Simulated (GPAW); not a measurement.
# Zr2AlSi (Amm2) in GPAW: settings compared, part 2 of 2

GPAW 26.7.0. Earlier steps stand in the parts before.

**3. Relaxation of cell and atoms, PBEsol+D3**

Input file run.py:

```python
from ase import Atoms
from ase.calculators.mixing import SumCalculator
from ase.filters import FrechetCellFilter
from ase.io import write
from ase.optimize import BFGS
from dftd3.ase import DFTD3
from gpaw import GPAW, PW, setup_paths

setup_paths.insert(0, '.')

atoms = Atoms(['Zr', 'Zr', 'Si', 'Al'],
              cell=[[3.849486, 0.0, 0.0],
                    [0.0, 1.92723, 5.090512],
                    [0.0, -1.92723, 5.090512]],
              scaled_positions=[[0.5, 0.856287, 0.856287],
                                [0.0, 0.143421, 0.143421],
                                [0.5, 0.579731, 0.579731],
                                [0.0, 0.42056, 0.42056]],
              pbc=True)

calc = GPAW(mode=PW(600),
            xc='PBEsol',
            kpts={'size': (5, 5, 5), 'gamma': True},
            occupations={'name': 'fermi-dirac', 'width': 0.05},
            nbands=31,
            convergence={'density': 1e-05, 'forces': 0.0001},
            maxiter=150,
            txt='gpaw.txt')
atoms.calc = SumCalculator([calc, DFTD3(method='pbesol', damping='d3zero')])
opt = BFGS(FrechetCellFilter(atoms), trajectory='relax.traj', logfile='-')
done = opt.run(fmax=0.02, steps=60)
calc.write('gs.gpw')
write('result.traj', atoms)
print('Converged:', done)
print('Cell:', atoms.cell.cellpar().round(4))
print('Volume:', round(atoms.get_volume(), 4))
print(atoms.get_scaled_positions().round(5))
```

Potentials or basis: PAW data sets generated in the run's folder for this functional, pw.

The run is started by

```console
$ gpaw-setup -f PBEsol Al Si Zr
$ OMP_NUM_THREADS=1 python run.py
```

gpaw.txt:

```text
__  _  _
 | _ |_)|_||  |
 |__||  | ||/\| - 26.7.0

Input parameters:
  mode=PW(ecut=600.0),
  convergence={'density': 1e-05, 'forces': 0.0001},
  kpts=MonkhorstPack(size=(5, 5, 5), gamma=True),
  maxiter=150,
  nbands=31,
  occupations=Occupations(name='fermi-dirac', width=0.05),
  xc=XC(name='PBEsol')

Diagonalizing LCAO Hamiltonian
Converting LCAO to pw mode

            Zr

            Si

       Al

       Zr

Atoms  # Å, Bohr magnetons
|   | symbol |        x |         y |        z |    initial magnetic moments |
|---|--------|----------|-----------|----------|-----------------------------|
| 0 |     Zr | 1.924743 |  0.000000 | 8.717878 | ( 0.0000,  0.0000,  0.0000) |
| 1 |     Zr | 0.000000 | -0.000000 | 1.460173 | ( 0.0000,  0.0000,  0.0000) |
| 2 |     Si | 1.924743 | -0.000000 | 5.902255 | ( 0.0000,  0.0000,  0.0000) |
| 3 |     Al | 0.000000 | -0.000000 | 4.281731 | ( 0.0000,  0.0000,  0.0000) |

Unit cell  # Å
| periodic |        x |         y |        z |  lengths |    angles |
|----------|----------|-----------|----------|----------|-----------|
|      yes | 3.849486 |  0.000000 | 0.000000 | 3.849486 | 41.472586 |
|      yes | 0.000000 |  1.927230 | 5.090512 | 5.443117 | 90.000000 |
|      yes | 0.000000 | -1.927230 | 5.090512 | 5.443117 | 90.000000 |

Number of symmetries: 4
Symmetry operations  # r_c * U_cc + t_c -> r_c
|   | kind |            matrix            |
|---|------|------------------------------|
| 0 |  E   |  1, 0, 0,  0, 1, 0,  0, 0, 1 |
| 1 |  σ   |  1, 0, 0,  0, 0, 1,  0, 1, 0 |
| 2 |  σ   | -1, 0, 0,  0, 1, 0,  0, 0, 1 |
| 3 |  C2  | -1, 0, 0,  0, 0, 1,  0, 1, 0 |
[... 211 lines left out ...]
|         21 |        12.721 |     0.000 |
|         22 |        12.924 |     0.000 |
|        ... |               |           |
|         30 |        18.511 |     0.000 |

No gap
No difference between direct/indirect transitions

Stress tensor  # eV/Ang^3
|        x |         y |         z |
|----------|-----------|-----------|
| 0.017205 |  0.000000 |  0.000000 |
| 0.000000 |  0.027899 | -0.000000 |
| 0.000000 | -0.000000 |  0.019587 |

Forces  # eV/Ang
|       x |       y |        z |
|---------|---------|----------|
| 0.00000 | 0.00000 | -0.05813 |  # Zr   0
| 0.00000 | 0.00000 |  0.09582 |  # Zr   1
| 0.00000 | 0.00000 | -0.03105 |  # Si   2
| 0.00000 | 0.00000 | -0.00664 |  # Al   3

Interpolating wave functions to new cell

            Zr

            Si

       Al

       Zr

Atoms  # Å, Bohr magnetons
|   | symbol |         x |         y |        z |    initial magnetic moments |
|---|--------|-----------|-----------|----------|-----------------------------|
| 0 |     Zr |  1.920267 |  0.000000 | 8.693544 | ( 0.0000,  0.0000,  0.0000) |
| 1 |     Zr | -0.000000 | -0.000000 | 1.457580 | ( 0.0000,  0.0000,  0.0000) |
| 2 |     Si |  1.920267 | -0.000000 | 5.885923 | ( 0.0000,  0.0000,  0.0000) |
| 3 |     Al | -0.000000 | -0.000000 | 4.270129 | ( 0.0000,  0.0000,  0.0000) |

Unit cell  # Å
| periodic |         x |         y |         z |  lengths |    angles |
|----------|-----------|-----------|-----------|----------|-----------|
|      yes |  3.840535 |  0.000000 | -0.000000 | 3.840535 | 41.459853 |
|      yes | -0.000000 |  1.921393 |  5.076797 | 5.428224 | 90.000000 |
|      yes | -0.000000 | -1.921393 |  5.076797 | 5.428224 | 90.000000 |
[... 219 lines left out ...]
|         21 |        12.833 |     0.000 |
|         22 |        13.054 |     0.000 |
|        ... |               |           |
|         30 |        18.624 |     0.000 |

No gap
No difference between direct/indirect transitions

Stress tensor  # eV/Ang^3
|        x |        y |        z |
|----------|----------|----------|
| 0.011318 | 0.000000 | 0.000000 |
| 0.000000 | 0.022436 | 0.000000 |
| 0.000000 | 0.000000 | 0.012990 |

Forces  # eV/Ang
|       x |       y |        z |
|---------|---------|----------|
| 0.00000 | 0.00000 | -0.06268 |  # Zr   0
| 0.00000 | 0.00000 |  0.09597 |  # Zr   1
| 0.00000 | 0.00000 | -0.03068 |  # Si   2
| 0.00000 | 0.00000 | -0.00261 |  # Al   3

Interpolating wave functions to new cell

           Zr

           Si

       Al

       Zr

Atoms  # Å, Bohr magnetons
|   | symbol |         x |         y |        z |    initial magnetic moments |
|---|--------|-----------|-----------|----------|-----------------------------|
| 0 |     Zr |  1.894166 | -0.000000 | 8.549681 | ( 0.0000,  0.0000,  0.0000) |
| 1 |     Zr |  0.000000 | -0.000000 | 1.443802 | ( 0.0000,  0.0000,  0.0000) |
| 2 |     Si |  1.894166 | -0.000000 | 5.789775 | ( 0.0000,  0.0000,  0.0000) |
| 3 |     Al | -0.000000 | -0.000000 | 4.202561 | ( 0.0000,  0.0000,  0.0000) |

Unit cell  # Å
| periodic |         x |         y |        z |  lengths |    angles |
|----------|-----------|-----------|----------|----------|-----------|
|      yes |  3.788332 | -0.000000 | 0.000000 | 3.788332 | 41.351688 |
|      yes | -0.000000 |  1.885597 | 4.996457 | 5.340418 | 90.000000 |
|      yes | -0.000000 | -1.885597 | 4.996457 | 5.340418 | 90.000000 |
[... 2092 lines left out ...]
Forces  # eV/Ang
|       x |        y |        z |
|---------|----------|----------|
| 0.00000 | -0.00000 |  0.01886 |  # Zr   0
| 0.00000 |  0.00000 | -0.02111 |  # Zr   1
| 0.00000 |  0.00000 | -0.00160 |  # Si   2
| 0.00000 |  0.00000 |  0.00385 |  # Al   3

# Writing to gs.gpw (mode='')
```

It took 8.6 min on 1 thread of Arm Neoverse V1, shared host; peak memory 0.33 GiB.

What came out:

```
Free energy                            : -29.9416 eV
Relaxed volume                         : 17.87 Å³/atom
Relaxed cell                           : a = 3.820 Å, b = 5.366 Å, c = 5.366 Å, α = 40.54°, β = 90.00°, γ = 90.00°
Space group after relaxing (to 0.05 Å) : Amm2 (No. 38)
Energy gained by relaxing              : 23.5 meV/atom
Ionic steps                            : 10
Pressure after relaxing                : 0.0 GPa
Largest force after relaxing           : 0.018 eV/Å
Band gap on the k mesh                 : none (metal or under the smearing width)
Dispersion energy per atom             : -0.282 eV
```

Forces on the atoms (eV/Å):
```
Zr   0.000  0.000  0.012
Zr   0.000  0.000 -0.018
Si   0.000  0.000 -0.004
Al   0.000  0.000  0.009
```

Step by step:
```tsv
step	energy change (eV)	largest force (eV/Å)	pressure (GPa)	volume (Å³)
1	0.0000	0.0941	-6.38	75.53
2	-0.0228	0.0944	-5.49	74.93
3	-0.0832	0.0782	0.54	71.38
4	-0.0842	0.0727	0.15	71.58
5	-0.0865	0.0555	-0.34	71.81
6	-0.0904	0.0406	-0.81	72.00
7	-0.0929	0.0390	-0.71	71.88
8	-0.0937	0.0390	-0.26	71.63
9	-0.0938	0.0274	0.00	71.49
10	-0.0938	0.0177	0.04	71.47
```

Final structure:
```yaml
crystal:
  lattice:
    - [3.81950, 0.00000, 0.00000]
    - [0.00000, 1.85877, 5.03349]
    - [0.00000, -1.85877, 5.03349]
  atoms:
    - { symbol: Zr, position: [0.50000, 0.85303, 0.85303] }
    - { symbol: Zr, position: [0.00000, 0.14683, 0.14683] }
    - { symbol: Si, position: [0.50000, 0.57804, 0.57804] }
    - { symbol: Al, position: [0.00000, 0.42210, 0.42210] }
```

Caveat: the real-space grid changes only in steps as the cell moves; pairwise dispersion overbinds metals, which lowers pressure and volume.

**4. Relaxation of cell and atoms, PBEsol+D3(BJ)**

run.py: that of step 3 with these lines changed.

```diff
@@ -28,3 +28,3 @@
             txt='gpaw.txt')
-atoms.calc = SumCalculator([calc, DFTD3(method='pbesol', damping='d3zero')])
+atoms.calc = SumCalculator([calc, DFTD3(method='pbesol', damping='d3bj')])
 opt = BFGS(FrechetCellFilter(atoms), trajectory='relax.traj', logfile='-')
```

The run is started by

```console
$ gpaw-setup -f PBEsol Al Si Zr
$ OMP_NUM_THREADS=1 python run.py
```

It took 10 min on 1 thread of Arm Neoverse V1, shared host; peak memory 0.45 GiB.

Results (log left out):

```yaml
Free_energy: -30.8167 eV
Relaxed_volume: 17.71 Å³/atom
Relaxed_cell: a = 3.809 Å, b = 5.359 Å, c = 5.359 Å, α = 40.38°, β = 90.00°, γ = 90.00°
Space_group_after_relaxing_to_0.05_Å: Amm2 (No. 38)
Energy_gained_by_relaxing: 31.9 meV/atom
Ionic_steps: 12
Pressure_after_relaxing: 0.0 GPa
Largest_force_after_relaxing: 0.016 eV/Å
Band_gap_on_the_k_mesh: none (metal or under the smearing width)
Dispersion_energy_per_atom: -0.505 eV
```

Forces in eV/Å, atoms in the order of the input:
```
Zr   0.000  0.000  0.001
Zr   0.000  0.000  0.007
Si   0.000  0.000  0.008
Al   0.000  0.000 -0.016
```

Stress tensor (GPa, compression positive):
```
 0.17  0.00  0.00
 0.00 -0.01  0.00
 0.00  0.00 -0.08
```

Step by step:
```
step  energy change (eV)  largest force (eV/Å)  pressure (GPa)  volume (Å³)
   1              0.0000                0.1022           -7.57        75.53
   2             -0.0320                0.1048           -6.51        74.81
   3             -0.1145                0.0994            0.68        70.71
   4             -0.1160                0.0904            0.17        70.96
   5             -0.1186                0.0674           -0.35        71.20
   6             -0.1234                0.0590           -0.89        71.41
   7             -0.1264                0.0635           -0.77        71.28
   8             -0.1274                0.0530           -0.28        71.01
   9             -0.1275                0.0366            0.01        70.86
  10             -0.1276                0.0205            0.08        70.83
  11             -0.1277                0.0081            0.08        70.83
  12             -0.1277                0.0162            0.03        70.86
```

Final structure:
```
Zr Si Al
1.0
     3.80902    0.00000    0.00000
     0.00000    1.84933    5.02947
     0.00000   -1.84933    5.02947
Zr Si Al
2 1 1
Direct
  0.50000 0.85271 0.85271
  0.00000 0.14704 0.14704
  0.50000 0.57789 0.57789
  0.00000 0.42235 0.42235
```

Levels at points of the mesh, in eV from the Fermi level:
```
           k point  band 12  band 13  band 14  band 15  band 16  band 17  band 18  band 19
(0.00, 0.00, 0.00)    -1.82    -1.32    -1.04    -0.19     1.18     1.38     1.67     2.23
```

Caveat: the real-space grid changes only in steps as the cell moves; pairwise dispersion overbinds metals, which lowers pressure and volume.

**5. Relaxation of cell and atoms, PBEsol+D3(BJ)+ATM**

run.py: that of step 4 with these lines changed.

```diff
@@ -28,3 +28,3 @@
             txt='gpaw.txt')
-atoms.calc = SumCalculator([calc, DFTD3(method='pbesol', damping='d3bj')])
+atoms.calc = SumCalculator([calc, DFTD3(damping='d3bj', params_tweaks=dict(method='pbesol', atm=True))])
 opt = BFGS(FrechetCellFilter(atoms), trajectory='relax.traj', logfile='-')
```

The run is started by

```console
$ gpaw-setup -f PBEsol Al Si Zr
$ OMP_NUM_THREADS=1 python run.py
```

Wall time 10 min (1 thread of Arm Neoverse V1, shared host); peak memory 0.45 GiB.

It converged, with:

| Property | Result |
| --- | --- |
| Free energy | -30.6600 eV |
| Relaxed volume | 17.80 Å³/atom |
| Relaxed cell | a = 3.815 Å, b = 5.367 Å, c = 5.367 Å, α = 40.41°, β = 90.00°, γ = 90.00° |
| Space group after relaxing (to 0.05 Å) | Amm2 (No. 38) |
| Energy gained by relaxing | 27.5 meV/atom |
| Ionic steps | 12 |
| Pressure after relaxing | 0.0 GPa |
| Largest force after relaxing | 0.015 eV/Å |
| Band gap on the k mesh | none (metal or under the smearing width) |
| Dispersion energy per atom | -0.463 eV |

Forces on the atoms (eV/Å):
```
Zr   0.000  0.000  0.001
Zr   0.000  0.000  0.007
Si   0.000  0.000  0.007
Al   0.000  0.000 -0.015
```

Stress tensor (GPa, compression positive):
```
 0.15  0.00  0.00
 0.00 -0.01  0.00
 0.00  0.00 -0.06
```

The path:
```tsv
step	energy change (eV)	largest force (eV/Å)	pressure (GPa)	volume (Å³)
1	0.0000	0.1026	-6.98	75.53
2	-0.0272	0.1039	-5.99	74.87
3	-0.0974	0.0936	0.61	71.10
4	-0.0987	0.0858	0.18	71.31
5	-0.1016	0.0607	-0.40	71.57
6	-0.1061	0.0528	-0.87	71.75
7	-0.1088	0.0537	-0.71	71.61
8	-0.1096	0.0456	-0.23	71.34
9	-0.1097	0.0312	0.01	71.22
10	-0.1097	0.0176	0.07	71.19
11	-0.1098	0.0080	0.07	71.20
12	-0.1098	0.0150	0.03	71.22
```

Final structure:
```
Zr Si Al
1.0
     3.81476    0.00000    0.00000
     0.00000    1.85334    5.03649
     0.00000   -1.85334    5.03649
Zr Si Al
2 1 1
Cartesian
  1.9074 0.0000 8.5904
  0.0000 0.0000 1.4802
  1.9074 0.0000 5.8215
  0.0000 0.0000 4.2539
```

Levels at points of the mesh, in eV from the Fermi level:
```tsv
k point	band 11	band 12	band 13	band 14	band 15	band 16	band 17	band 18	band 19	band 20
(0.00, 0.00, 0.00)	-2.36	-1.81	-1.32	-1.05	-0.18	1.17	1.37	1.66	2.22	2.86
```

Caveat: the real-space grid changes only in steps as the cell moves; pairwise dispersion overbinds metals, which lowers pressure and volume.

**6. The runs side by side**

| level | gap on the mesh (eV) | pressure (GPa) | relaxed volume (Å³/atom) | largest force (eV/Å) |
| --- | --- | --- | --- | --- |
| PBEsol | none | 0.0 | 18.32 | 0.01 |
| PBEsol+D3 | none | 0.0 | 17.87 | 0.02 |
| PBEsol+D3(BJ) | none | 0.0 | 17.71 | 0.02 |
| PBEsol+D3(BJ)+ATM | none | 0.0 | 17.80 | 0.01 |

Alike in all rows: task relaxation of cell and atoms; potentials or basis PAW data sets generated in the run's folder for this functional, pw; no spin polarisation; cell relaxed; k mesh 5 × 5 × 5; cutoff (eV) 600; smearing fermi-dirac 0.05 eV.

Caveats: the real-space grid changes only in steps as the cell moves; pairwise dispersion overbinds metals, which lowers pressure and volume (some runs).

Total energies depend on the potentials used, so only differences within one code and one set of settings carry meaning.
